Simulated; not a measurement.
# TiAu (P1): convergence with wavefunction cutoff

Aim: find how far wavefunction cutoff must go before the results for TiAu settle, at r2SCAN. This setting moves, with any that are tied to it; all else stays.

Everything below comes from runs of the program. Logs are shortened: lines on timing, memory, paths and dates and some standing lists are left out, and cuts for length are marked.

## Step 1: The cell of the first run

The typed cell holds 2 atoms: a = 3.254 Å, b = 3.254 Å, c = 3.254 Å, α = 90.00°, β = 90.00°, γ = 90.00°.

The cell isn't the ideal one: atoms moved at random, drawn with an rms of 0.05 Å.

## Step 2: With wavefunction cutoff 200 eV

Input file input.yaml:

```yaml
crystal:
  lattice:
    - [3.254, 0.0, 0.0]
    - [0.0, 3.254, 0.0]
    - [0.0, 0.0, 3.254]
  atoms:
    - { symbol: Au, position: [0.004254, -0.013781, 0.007394] }
    - { symbol: Ti, position: [0.50773, 0.502898, 0.501756] }
hamiltonian:
  xc: r2scan
  pseudopotentials: { kind: paw }
kpoints:
  mp_grid: { grid: [6, 6, 6] }
scf:
  occupations: { method: gaussian, width: 0.05 }
output:
  forces: true
  stress: true
  eigenvalues: true
basis:
  ecutwfc: "200 eV"
```

Potentials or basis: built-in PAW.

Command:

```sh
$ dft run input.yaml --threads 2 --pin off --max-ram 5632MiB --backend cpu --events-out ev --progress --plain --runs-dir out
```

Run time: 3.4 s. Hardware: 2 threads of Arm Neoverse V1, shared host; peak memory 0.32 GiB.

Results:

```
Free energy            : -15653.2017 eV
Pressure               : 6.4 GPa
Largest force          : 0.063 eV/Å
Band gap on the k mesh : none (metal or under the smearing width)
```

## Step 3: With wavefunction cutoff 250 eV

input.yaml, as its differences from that of step 2:

```diff
@@ -20,2 +20,2 @@
 basis:
-  ecutwfc: "200 eV"
+  ecutwfc: "250 eV"
```

Potentials or basis: built-in PAW.

Command:

```sh
$ dft run input.yaml --threads 2 --pin off --max-ram 5632MiB --backend cpu --events-out ev --progress --plain --runs-dir out
```

Wall time 4.6 s (2 threads of Arm Neoverse V1, shared host); peak memory 0.34 GiB.

What came out:

```yaml
Free_energy: -15666.2938 eV
Pressure: -1.2 GPa
Largest_force: 0.292 eV/Å
Band_gap_on_the_k_mesh: none (metal or under the smearing width)
```

## Step 4: With wavefunction cutoff 300 eV

input.yaml, as its differences from that of step 3:

```diff
@@ -20,2 +20,2 @@
 basis:
-  ecutwfc: "250 eV"
+  ecutwfc: "300 eV"
```

Command:

```sh
$ dft run input.yaml --threads 2 --pin off --max-ram 5632MiB --backend cpu --events-out ev --progress --plain --runs-dir out
```

Run time: 4.7 s. Hardware: 2 threads of Arm Neoverse V1, shared host; peak memory 0.37 GiB.

Results:

| Property | Result |
| --- | --- |
| Free energy | -15668.2641 eV |
| Pressure | -1.9 GPa |
| Largest force | 0.162 eV/Å |
| Band gap on the k mesh | none (metal or under the smearing width) |

## Step 5: With wavefunction cutoff 350 eV

input.yaml, as its differences from that of step 4:

```diff
@@ -20,2 +20,2 @@
 basis:
-  ecutwfc: "300 eV"
+  ecutwfc: "350 eV"
```

Command:

```sh
$ dft run input.yaml --threads 2 --pin off --max-ram 5632MiB --backend cpu --events-out ev --progress --plain --runs-dir out
```

It took 5.1 s on 2 threads of Arm Neoverse V1, shared host; peak memory 0.39 GiB.

Results:

* Free energy: -15668.4993 eV
* Pressure: -1.4 GPa
* Largest force: 0.171 eV/Å
* Band gap on the k mesh: none (metal or under the smearing width)

## Step 6: With wavefunction cutoff 400 eV

input.yaml, as its differences from that of step 5:

```diff
@@ -20,2 +20,2 @@
 basis:
-  ecutwfc: "350 eV"
+  ecutwfc: "400 eV"
```

Potentials or basis: built-in PAW.

Command:

```sh
$ dft run input.yaml --threads 2 --pin off --max-ram 5632MiB --backend cpu --events-out ev --progress --plain --runs-dir out
```

Run time: 7.2 s. Hardware: 2 threads of Arm Neoverse V1, shared host; peak memory 0.42 GiB.

The run converged. Its results:

```yaml
Free_energy: -15668.5134 eV
Pressure: -1.5 GPa
Largest_force: 0.172 eV/Å
Band_gap_on_the_k_mesh: none (metal or under the smearing width)
```

## Step 7: With wavefunction cutoff 450 eV

input.yaml, as its differences from that of step 6:

```diff
@@ -20,2 +20,2 @@
 basis:
-  ecutwfc: "400 eV"
+  ecutwfc: "450 eV"
```

Command:

```sh
$ dft run input.yaml --threads 2 --pin off --max-ram 5632MiB --backend cpu --events-out ev --progress --plain --runs-dir out
```

Run time: 7.7 s. Hardware: 2 threads of Arm Neoverse V1, shared host; peak memory 0.43 GiB.

The run converged. Its results:

| Property | Result |
| --- | --- |
| Free energy | -15668.5179 eV |
| Pressure | -1.5 GPa |
| Largest force | 0.172 eV/Å |
| Band gap on the k mesh | none (metal or under the smearing width) |

## Step 8: With wavefunction cutoff 500 eV

input.yaml, as its differences from that of step 7:

```diff
@@ -20,2 +20,2 @@
 basis:
-  ecutwfc: "450 eV"
+  ecutwfc: "500 eV"
```

Command:

```sh
$ dft run input.yaml --threads 2 --pin off --max-ram 5632MiB --backend cpu --events-out ev --progress --plain --runs-dir out
```

Run time: 8.2 s. Hardware: 2 threads of Arm Neoverse V1, shared host; peak memory 0.45 GiB.

Results (log left out):

```yaml
Free_energy: -15668.5221 eV
Pressure: -1.4 GPa
Largest_force: 0.172 eV/Å
Band_gap_on_the_k_mesh: none (metal or under the smearing width)
```

## Step 9: With wavefunction cutoff 600 eV

input.yaml, as its differences from that of step 8:

```diff
@@ -20,2 +20,2 @@
 basis:
-  ecutwfc: "500 eV"
+  ecutwfc: "600 eV"
```

Potentials or basis: built-in PAW.

Command:

```sh
$ dft run input.yaml --threads 2 --pin off --max-ram 5632MiB --backend cpu --events-out ev --progress --plain --runs-dir out
```

Wall time 13 s (2 threads of Arm Neoverse V1, shared host); peak memory 0.5 GiB.

The run converged. Its results:

```yaml
Free_energy: -15668.5258 eV
Pressure: -1.4 GPa
Largest_force: 0.173 eV/Å
Band_gap_on_the_k_mesh: none (metal or under the smearing width)
```

## Step 10: With wavefunction cutoff 800 eV

input.yaml, as its differences from that of step 9:

```diff
@@ -20,2 +20,2 @@
 basis:
-  ecutwfc: "600 eV"
+  ecutwfc: "800 eV"
```

Potentials or basis: built-in PAW.

Command:

```sh
$ dft run input.yaml --threads 2 --pin off --max-ram 5632MiB --backend cpu --events-out ev --progress --plain --runs-dir out
```

The log of the run:

```text
Warning: RAYON_NUM_THREADS=2 ignored (pool sized by the plan → 2); use --threads N
Engine: dft, aarch64-unknown-linux-gnu
Pseudopotentials: kind: paw
Pseudopotential: Au, paw, valence charge 19, recommended cutoff 500 eV (meta_gga), Au.paw
Pseudopotential: Ti, paw, valence charge 12, recommended cutoff 500 eV (meta_gga), Ti.paw
Functional definition: r2SCAN
  parameter k0 = 0.174
  parameter k1 = 0.065
  parameter a1 = 4.9479
  exchange = r2scan_x(k0 = k0, k1 = k1, a1 = a1)
  correlation = r2scan_c
Crystal: 2 atoms, lattice volume = 34.455 Å³
Basis set: ecut = 800 eV, 1791 PW (Γ), exchange–correlation on 128×128×128 points (64 copies of the dense FFT grid, shifted against one another)
Bands: 20, of which v1, the nominal top of the filled ones, is band 16 counted from 1 (15 counted from 0)
Symmetry: 1 space group operations
Space group: P1 (ITA 1), of the structure as read, at distance tolerance 3.3e-5 Å
k-points: 112 of 216 (time reversal used)
Non-local potential: Au, projectors of the file, l = 0: 3, l = 1: 2, l = 2: 2, l = 3: 1
Non-local potential: Ti, projectors of the file, l = 0: 3, l = 1: 2, l = 2: 3, l = 3: 1
PAW form: soft (Blöchl's): semilocal exchange-correlation on the pseudo side does not see the compensation charge
PAW frozen core: Au, regenerated for the run's functional (the file was generated under x = pbe(κ = 0.804, μ = 0.2195149727645171), c = pbe(β = 0.06672455060314922))
PAW frozen core: Ti, regenerated for the run's functional (the file was generated under x = pbe(κ = 0.804, μ = 0.2195149727645171), c = pbe(β = 0.06672455060314922))
PAW one-centre angular grid: Au, 590 points (default); XC on 160 Gauss nodes
PAW one-centre angular grid: Ti, 590 points (default); XC on 160 Gauss nodes
Initial density: superposition of atomic densities (neutral atoms: chi_scale 0, normalization atom), corrected by the library's trained network
Initial wavefunctions: pseudopotential atomic-orbital guess
Functional: x = r2scan, c = r2scan; τ floored in thin density (d = 2e-4 eV/Å³)
SCF iter   1: F=—  HF=-15668.555965 eV  |F-HF|=—  |Δ(HF+E_count)|=         —  Δρ=2.48e-2  dr2=3.44e-1  dr2_τ=3.33e-2  ethr=1.77e-3  ⟨swp⟩=4.3  Hψ=8613  notcnv=0
preconditioner: auto → none  [metal: Δε(μ)=0.001 eV  Ē_g=6.633 eV  σ=0.050 eV  W_gap=0.01  n_scr=6 (ndim 8)  ℏωp=24.5 eV  f_vac=0.000  D(μ)=1.37/eV (n_scr^D=6)  sad-step TF]
SCF iter   2: F=—  HF=-15668.522953 eV  |F-HF|=—  |Δ(HF+E_count)|=   3.30e-2  Δρ=4.90e-3  dr2=5.39e-3  dr2_τ=8.83e-3  ethr=1.11e-3  ⟨swp⟩=2.0  Hψ=3599  notcnv=0  defer=10
SCF iter   3: F=—  HF=-15668.527060 eV  |F-HF|=—  |Δ(HF+E_count)|=   4.11e-3  Δρ=3.53e-3  dr2=3.12e-3  dr2_τ=6.16e-4  ethr=1.74e-5  ⟨swp⟩=2.0  Hψ=3596  notcnv=0  defer=10
SCF iter   4: F=—  HF=-15668.527850 eV  |F-HF|=—  |Δ(HF+E_count)|=   7.90e-4  Δρ=9.21e-4  dr2=2.21e-4  dr2_τ=4.53e-5  ethr=1.01e-5  ⟨swp⟩=2.5  Hψ=4460  notcnv=0  defer=10
SCF iter   5: F=—  HF=-15668.527847 eV  |F-HF|=—  |Δ(HF+E_count)|=   2.24e-6  Δρ=3.05e-4  dr2=9.25e-6  dr2_τ=3.11e-6  ethr=7.12e-7  ⟨swp⟩=2.1  Hψ=3441  notcnv=0  defer=10
SCF iter   6: F=—  HF=-15668.527830 eV  |F-HF|=—  |Δ(HF+E_count)|=   1.74e-5  Δρ=4.11e-5  dr2=5.28e-7  dr2_τ=8.33e-8  ethr=2.98e-8  ⟨swp⟩=2.0  Hψ=3854  notcnv=0  defer=10
SCF iter   7: F=-15668.527830 eV  HF=-15668.527830 eV  |F-HF|=1.72e-8  |Δ(HF+E_count)|=   6.36e-8  Δρ=1.08e-5  dr2=4.38e-8  dr2_τ=2.01e-9  ethr=3.23e-10  ⟨swp⟩=5.6  Hψ=9799  notcnv=0
SCF 1 converged in 7 iterations: F = -15668.527830 eV  dr2 = 4.38e-8
SCF converged after 7 iterations
Free energy (F): -15668.527830 eV
Harris-Foulkes:  -15668.527830 eV  (|F-HF|=1.72e-8)
Internal energy: -15668.524547 eV  (E = F + TS)
E sigma→0 (E₀):  -15668.526189 eV
Entropy (-TS):   -0.003283 eV (-1.641 meV/atom)
Fermi energy:    17.339376 eV
--- Per-component energies (eV) ---
  E_band       = -433.030788
  E_kinetic    = 875.407466
  E_local      = -2668.458170  (includes V_loc(G=0)·N_el)
  E_nonlocal   = 79.186316
  E_hartree    = 1121.914502
  E_xc         = -312.120507
  E_vxc        = -442.075765  (∫ρ·V_xc dr)
  E_paw        = -10785.291309  (= ΣΔE_a)
  E_vpaw       = -551.708017  (= ΣTr[D̂ρ^β])
  E_aug_tail   = -0.000026  (compensation charges beyond the density's cutoff)
  E_vtau       = 30.785995  (kinetic-family band-sum trace: ∫τ·v_τ [+ j·A + Jᵃ·Aᵃ] dr)
  E_ewald      = -3978.733041
  E_core_change = -0.429781  (= ΣΔE_core)
  E_smearing   = -0.003283  (= −TS)
  E_closure    = 0.000000  (closes the sum)
  Σ components = -15668.527830   (vs F -15668.527830, Δ=0.00e0)
--- Forces (eV/Å), atoms counted from 1 ---
  atom   1  Au     0.03346334     0.16024856    -0.05429567
  atom   2  Ti    -0.03347490    -0.16031190     0.05431397
  max |Σ_I F_I| component: 6.33e-5 eV/Å
--- Stress (GPa, compression-positive) ---
       -1.428140       0.018331      -0.005424
        0.018331      -1.503129      -0.030079
       -0.005424      -0.030079      -1.432888
  P = ⅓ Tr σ = -1.4547 GPa (-14.547 kbar)
--- Band table (eV; the first three rows and the last of 112) ---
  k-point 0: bands = ["-91.1558", "-42.6858", "-41.9525", "-41.9521", "-41.9506", "-17.7980", "-17.7971", "-17.7953", "8.1665", "10.7356", "10.7424", "12.7092", "12.7182", "12.7185", "17.6223", "17.6399", "19.3238", "19.3240", "19.3308", "24.3050"]
  k-point 1: bands = ["-91.1556", "-42.6874", "-41.9552", "-41.9517", "-41.9500", "-17.8306", "-17.7958", "-17.7940", "8.6598", "10.8784", "11.0260", "12.6004", "12.6071", "12.7847", "17.3739", "17.6435", "18.7384", "18.7463", "19.2001", "22.2805"]
  k-point 2: bands = ["-91.1553", "-42.6907", "-41.9606", "-41.9505", "-41.9489", "-17.8967", "-17.7924", "-17.7905", "9.8177", "11.1873", "11.9070", "12.3894", "12.3917", "12.9262", "16.6698", "16.8479", "17.9177", "17.9306", "18.9444", "20.2297"]
  k-point 111: bands = ["-91.1539", "-42.6547", "-41.9769", "-41.9765", "-41.9751", "-17.9002", "-17.8992", "-17.8975", "11.2824", "11.2835", "11.2836", "13.7999", "13.8010", "15.3155", "15.3230", "15.3233", "19.6073", "19.6077", "19.7790", "24.8973"]
```

It took 18 s on 2 threads of Arm Neoverse V1, shared host; peak memory 0.59 GiB.

What came out:

| Item | Value |
| --- | --- |
| Free energy | -15668.5278 eV |
| Pressure | -1.5 GPa |
| Largest force | 0.173 eV/Å |
| Band gap on the k mesh | none (metal or under the smearing width) |

## Step 11: Summary

```tsv
wavefunction cutoff	energy less the tightest run, at zero smearing (meV/atom)	pressure (GPa)	largest force (eV/Å)	SCF cycles	CPU time (s)	peak memory (GiB)
200 eV	7663.31	6.36	0.063	9	6.5	0.32
250 eV	1117.03	-1.22	0.292	9	9	0.34
300 eV	131.84	-1.88	0.162	7	9.1	0.37
350 eV	14.26	-1.45	0.171	7	10	0.39
400 eV	7.20	-1.46	0.172	7	14	0.42
450 eV	4.97	-1.46	0.172	7	15	0.43
500 eV	2.88	-1.44	0.172	7	16	0.45
600 eV	1.00	-1.44	0.173	7	25	0.5
800 eV	0.00	-1.45	0.173	7	36	0.59
```

Against the tightest run, the pressure stays within 0.1 GPa from 350 eV on; the largest force stays within 0.005 eV/Å from 350 eV on. Not settled before the last step: the energy (to 1 meV/atom). The tightest run that finished is the yardstick and may itself not be fully converged.

Caveats: the PAW data sets come from PBE, with cores solved anew for the run's functional, which leaves a small shift of forces and pressure.
